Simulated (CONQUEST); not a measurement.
## Ti2O under changes of volume

One of the cells (11.596 Å³/atom); the others are scaled copies at fixed shape and fractional positions:

```xyz
6
Lattice="2.9194 0.0000 0.0000 0.0000 4.7130 0.0000 0.0000 0.0000 5.0565" Properties=species:S:1:pos:R:3 pbc="T T T"
Ti    0.0000    3.3993    3.3710
Ti    1.4597    3.3993    0.8428
Ti    0.0000    1.3137    1.6855
Ti    1.4597    1.3137    4.2138
O     0.0000    0.0000    0.0000
O     1.4597    0.0000    2.5283
```

| Property | Result |
| --- | --- |
| Program | CONQUEST 1.3 |
| Functional | PBE |
| Potentials or basis | PseudoDojo NC PBE, DZP, grid of 32 × 60 × 60 points |
| k mesh | 9 × 6 × 5 |
| Occupations | fermi-dirac, width 0.05 eV |
| Spin | no spin polarisation |

```tsv
volume (Å³/atom)	energy over the lowest point (meV/atom)	pressure (GPa)	largest force (eV/Å)
10.900	121.97	29.7	1.126
11.132	83.51	23.6	1.133
11.364	53.24	18.2	1.106
11.596	?	?	?
11.828	14.26	8.9	1.096
12.059	4.28	4.8	1.074
12.291	0.00	1.2	1.045
```

Q: What does the run at 11.596 Å³/atom give?

A: Energy over the lowest point 30.41 meV/atom; pressure 13.3 GPa; largest force 1.108 eV/Å.

Worked out: A Birch-Murnaghan fit of order 3 (a polynomial in V^(-2/3)) to the other rows has its minimum at 12.37 Å³/atom, just outside them, with B0 = V·E''(V) = 184 GPa and B' = 3.8 at fixed shape and positions, which overstates the stiffness. It gives 30.35 meV/atom at 11.596 Å³/atom, against the run's 30.41, and -dE/dV = 13.4 GPa, against 13.3.

Energies are extrapolated to zero smearing.

Caveats: the basis of atomic orbitals isn't converged, which shifts pressures, moduli and gaps; forces of over 1 eV/Å show positions far from the minimum, so gaps and moduli don't describe the material at rest.

Time and hardware: 7 timed runs behind this (PBE equation of state) needed 3.3 to 4.1 min of wall time each (median 3.7 min), on one thread of AMD EPYC 9R14 (Zen 4). Launch command: `OMP_NUM_THREADS=1 Conquest`. The hosts were shared with other jobs.
